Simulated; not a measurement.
Input and command of a calculation (plane waves; scalar-relativistic PAW potentials unless the input names others):

```yaml
crystal:
  lattice:
    - [4.3797281854, 0.0, 0.0]
    - [0.0, -4.3797281854, 0.0]
    - [0.0, 0.0, -4.3797281854]
  atoms:
    - { symbol: Si, position: [0.0, 0.0, 0.0] }
    - { symbol: Si, position: [0.5, 0.5, 0.0] }
    - { symbol: Si, position: [0.5, 0.0, 0.5] }
    - { symbol: Si, position: [0.0, 0.5, 0.5] }
    - { symbol: C, position: [0.75, 0.75, 0.7773989606] }
    - { symbol: C, position: [0.25, 0.25, 0.75] }
    - { symbol: C, position: [0.25, 0.75, 0.25] }
    - { symbol: C, position: [0.75, 0.25, 0.25] }
basis:
  ecutwfc: 420
kpoints:
  mp_grid: { grid: [6, 6, 6] }
hamiltonian:
  xc: pbe
scf:
  occupations: { method: gaussian, width: 0.05 }
  mixing: { algorithm: anderson, beta: 0.005, ndim: 1 }
  max_iter: 75
output:
  forces: true
  eigenvalues: true
  stress: true
```

```bash
dft run input.yaml --threads 1 --pin off --max-ram 2560MiB --backend cpu --events-out ev --progress --plain --runs-dir out
```

Abridged log:
```
Basis set: ecut = 420 eV, 1647 PW (Γ), exchange–correlation on 60×60×60 points (8 copies of the dense FFT grid, shifted against one another)
Bands: 24, of which v1, the nominal top of the filled ones, is band 16 counted from 1 (15 counted from 0)
Symmetry: 4 space group operations
k-points: 52 of 216 (time reversal used)
SCF iter   1: F=—  HF=-3548.479803 eV  |F-HF|=—  |Δ(HF+E_count)|=         —  Δρ=2.42e-3  dr2=5.25e-3  ethr=1.77e-3  ⟨swp⟩=6.7  Hψ=6999  notcnv=0  defer=2
SCF iter   2: F=—  HF=-3548.480459 eV  |F-HF|=—  |Δ(HF+E_count)|=   6.57e-4  Δρ=2.24e-3  dr2=4.43e-3  ethr=1.64e-5  ⟨swp⟩=2.1  Hψ=2303  notcnv=0  defer=21
SCF iter   3: F=—  HF=-3548.480447 eV  |F-HF|=—  |Δ(HF+E_count)|=   1.19e-5  Δρ=2.22e-3  dr2=4.34e-3  ethr=1.38e-5  ⟨swp⟩=1.0  Hψ=1072  notcnv=0
automatic band count: iteration 3 solves 23 bands in place of 24: the levels show a gap, and the empty bands left out lie too high to hold charge; the band table lists the bands solved (type scf.n_extra_bands for more)
SCF iter   4: F=—  HF=-3548.480436 eV  |F-HF|=—  |Δ(HF+E_count)|=   1.07e-5  Δρ=2.20e-3  dr2=4.27e-3  ethr=1.36e-5  ⟨swp⟩=1.0  Hψ=1072  notcnv=0
SCF iter   5: F=—  HF=-3548.480425 eV  |F-HF|=—  |Δ(HF+E_count)|=   1.10e-5  Δρ=2.19e-3  dr2=4.21e-3  ethr=1.34e-5  ⟨swp⟩=1.0  Hψ=1072  notcnv=0
SCF iter   6: F=—  HF=-3548.480417 eV  |F-HF|=—  |Δ(HF+E_count)|=   8.48e-6  Δρ=2.17e-3  dr2=4.15e-3  ethr=1.32e-5  ⟨swp⟩=1.0  Hψ=1072  notcnv=0
SCF iter   7: F=—  HF=-3548.480408 eV  |F-HF|=—  |Δ(HF+E_count)|=   9.14e-6  Δρ=2.16e-3  dr2=4.09e-3  ethr=1.30e-5  ⟨swp⟩=1.0  Hψ=1072  notcnv=0
SCF iter   8: F=—  HF=-3548.480399 eV  |F-HF|=—  |Δ(HF+E_count)|=   9.24e-6  Δρ=2.14e-3  dr2=4.03e-3  ethr=1.28e-5  ⟨swp⟩=1.0  Hψ=1072  notcnv=0
   ...
SCF iter  29: F=—  HF=-3548.480260 eV  |F-HF|=—  |Δ(HF+E_count)|=   3.74e-6  Δρ=1.85e-3  dr2=2.96e-3  ethr=9.38e-6  ⟨swp⟩=1.0  Hψ=1072  notcnv=0
SCF iter  30: F=—  HF=-3548.480255 eV  |F-HF|=—  |Δ(HF+E_count)|=   5.22e-6  Δρ=1.84e-3  dr2=2.91e-3  ethr=9.24e-6  ⟨swp⟩=1.0  Hψ=1072  notcnv=0
SCF iter  31: F=—  HF=-3548.480182 eV  |F-HF|=—  |Δ(HF+E_count)|=   7.29e-5  Δρ=1.82e-3  dr2=2.87e-3  ethr=3.13e-6  ⟨swp⟩=5.8  Hψ=6938  notcnv=0
Mixer restart at iter 31: flushing history
automatic band count: iteration 31 solves 24 bands in place of 23: the mixing has stalled, and the SCF is to minimise its free energy, so it keeps every band
iteration 31: the SCF's residuals had fallen too slowly under its mixing. It goes on by minimising its free energy, and can end on another state than longer mixing would; under `scf.algorithm: density_mixing` no SCF does so, but by `scf.convergence.dm_fallback`
SCF iter  32: F=—  HF=-3548.480495 eV  |F-HF|=—  |Δ(HF+E_count)|=   3.13e-4  Δρ=1.24e-3  dr2=1.36e-3  ethr=3.13e-6  ⟨swp⟩=5.4  Hψ=10219  notcnv=0
SCF iter  33: F=—  HF=-3548.480061 eV  |F-HF|=—  |Δ(HF+E_count)|=   4.34e-4  Δρ=9.24e-5  dr2=1.40e-5  ethr=3.13e-6  ⟨swp⟩=4.4  Hψ=6288  notcnv=0
SCF iter  34: F=—  HF=-3548.480057 eV  |F-HF|=—  |Δ(HF+E_count)|=   3.65e-6  Δρ=1.31e-5  dr2=3.86e-7  ethr=4.37e-8  ⟨swp⟩=3.1  Hψ=4721  notcnv=0
SCF iter  35: F=-3548.480057 eV  HF=-3548.480057 eV  |F-HF|=3.67e-9  |Δ(HF+E_count)|=   1.14e-7  Δρ=1.84e-6  dr2=4.59e-9  ethr=3.13e-10  ⟨swp⟩=3.0  Hψ=4431  notcnv=0
SCF iter  36: F=-3548.480057 eV  HF=-3548.480057 eV  |F-HF|=3.68e-9  |Δ(HF+E_count)|=  3.64e-12  Δρ=1.84e-6  dr2=4.60e-9  ethr=1.43e-11  ⟨swp⟩=2.7  Hψ=4987  notcnv=0
SCF 1 converged in 36 iterations: F = -3548.480057 eV  dr2 = 4.60e-9
SCF converged after 36 iterations
Free energy (F): -3548.480057 eV
Harris-Foulkes:  -3548.480057 eV  (|F-HF|=3.68e-9)
Internal energy: -3548.480057 eV  (E = F + TS)
E sigma→0 (E₀):  -3548.480057 eV
Fermi energy:    10.045424 eV
--- Forces (eV/Å), atoms counted from 1 ---
  atom   1  Si     0.39363871    -0.39363871    -0.60899359
  atom   2  Si    -0.39363871     0.39363871    -0.60899359
  atom   3  Si     0.23110601     0.23110601    -0.49023937
  atom   4  Si    -0.23110601    -0.23110601    -0.49023937
  atom   5  C      0.00000000     0.00000000     2.66701114
  atom   6  C      0.00000000     0.00000000     0.12947762
  atom   7  C      0.00000000     0.00000000    -0.29900260
  atom   8  C      0.00000000     0.00000000    -0.29900260
--- Stress (GPa, compression-positive) ---
        0.805018      -1.782673       0.000000
       -1.782673       0.805018       0.000000
        0.000000       0.000000      -0.060219
  P = ⅓ Tr σ = 0.5166 GPa (5.166 kbar)
```

One setting here is unusual or wrong in general: mixing far too weak (scf.mixing: not typed → {"algorithm": "anderson", "beta": 0.005, "ndim": 1}). For this cell it did little harm to the result: the run converged in 36 SCF iterations (reference: 6) with an energy at zero smearing within 0.01 meV/atom of the reference's, pressure 0.52 GPa, largest force 2.667 eV/Å, gap on the mesh 1.23 eV. A reference run from the same start on usual settings converged with pressure 0.52 GPa, largest force 2.667 eV/Å, gap on the mesh 1.23 eV.

It took 44 s on 1 thread of Arm Neoverse V2, on a shared host, peak memory 0.45 GiB.